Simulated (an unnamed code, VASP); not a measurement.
CuO (Tenorite): VASP beside the unnamed code

INCAR

```
PREC     = Accurate       # precision mode
ENCUT    = 600            # plane-wave cutoff, eV
EDIFF    = 1E-7           # SCF threshold, eV
ISMEAR   = -1             # smearing method
SIGMA    = 0.05           # smearing width, eV
LREAL    = F              # projectors in reciprocal space
LASPH    = T              # aspherical terms in the spheres
NELM     = 100            # most SCF steps
ALGO     = Normal         # electronic algorithm
ISIF     = 3              # what is computed and relaxed
LWAVE    = F              # write WAVECAR
LCHARG   = F              # write CHGCAR
GGA      = PE             # functional
IBRION   = 2              # ionic algorithm
NSW      = 60             # ionic steps
EDIFFG   = -0.005         # ionic threshold
```

The input KPOINTS:

```
Automatic mesh
0
Gamma
  10 10 5
```

Contents of POSCAR:

```
CuO
1.0
    2.3446500000     -1.7134000000      0.0000000000
    2.3446500000      1.7134000000      0.0000000000
   -0.8605543552      0.0000000000      5.0594363927
Cu O
2 2
Direct
    0.4968000000      0.0032000000      0.5000000000
    0.0032000000      0.4968000000      0.0000000000
    0.4056000000      0.5714000000      0.7537000000
    0.5714000000      0.4056000000      0.2537000000
```

input.yaml

```yaml
crystal:
  lattice:
    - [2.34465, -1.7134, 0.0]
    - [2.34465, 1.7134, 0.0]
    - [-0.8605543552, 0.0, 5.0594363927]
  atoms:
    - { symbol: Cu, position: [0.4968, 0.0032, 0.5] }
    - { symbol: Cu, position: [0.0032, 0.4968, 0.0] }
    - { symbol: O, position: [0.4056, 0.5714, 0.7537] }
    - { symbol: O, position: [0.5714, 0.4056, 0.2537] }
hamiltonian:
  xc: pbe
  pseudopotentials: { kind: paw }
kpoints:
  mp_grid: { grid: [10, 10, 5] }
scf:
  occupations: { method: fermi_dirac, width: 0.05 }
output:
  forces: true
  stress: true
  eigenvalues: true
relax:
  f_tol: 0.01
  max_steps: 40
  cell: { stress_tol: 0.05 }
```

Alike in both runs: task relaxation of cell and atoms; functional PBE; k mesh 10 × 10 × 5; occupations fermi-dirac, width 0.05 eV; no spin polarisation.

|  | VASP | unnamed code |
| --- | --- | --- |
| version | VASP 6.6.1 | unnamed code |
| potentials or method | VASP PAW PBE potentials, release 64 (Cu_pv, O) | unnamed-code PAW |
| plane-wave cutoff (eV) | 600 | 420 |
| valence electrons in the cell | 46 | 50 |

VASP gave:

```
gap on the k mesh at the Fermi level, each at its own relaxed structure (eV) : none
relaxed volume (Å³/atom)                                                     : 11.12
relaxed cell length with the largest relative difference (Å)                 : 2.941
energy change over the relaxation (meV/atom)                                 : -49
```

Question: What did the unnamed code give for the same quantities?

Answer: gap on the k mesh at the Fermi level, each at its own relaxed structure (eV): none; relaxed volume (Å³/atom): 11.20; relaxed cell length with the largest relative difference (Å): 2.950; energy change over the relaxation (meV/atom): -64.

A gap of «none» marks a metal or a gap that the smearing closes. The two sets of potentials don't hold the same shells in valence.

Caveats: the run has no spin polarisation; semilocal functionals often make such compounds metallic where correlation or magnetic order opens a gap, which also shifts bond lengths; the plane-wave basis is chosen anew once the cell has moved, so the energies of steps on either side of that aren't comparable (unnamed code); the pressure holds a Pulay correction of +0.6 GPa for the finite cutoff (unnamed code). With open d or f shells a metallic result of PBE can be an artefact of self-interaction; +U or a hybrid may open a gap. Zero-point motion and thermal expansion aren't in these numbers.

How long it took:

|  | VASP | unnamed code |
| --- | --- | --- |
| wall time | not given | 137 s |
| run on | 1 core | 2 threads |
| processor | Intel Xeon 6975P-C (Granite Rapids) | Intel Xeon Platinum 8559C (Emerald Rapids) |
| launch command | `mpirun -np 1 vasp_std > vasp.out` | `dft run input.yaml --threads 2 --pin off --max-ram 5632MiB --backend cpu --events-out ev --progress --plain --runs-dir out` |

Each run was timed once on a host shared with other jobs, which can slow it. The unnamed code's time covers its whole relaxation, of 22 steps. The unnamed code was a development build.
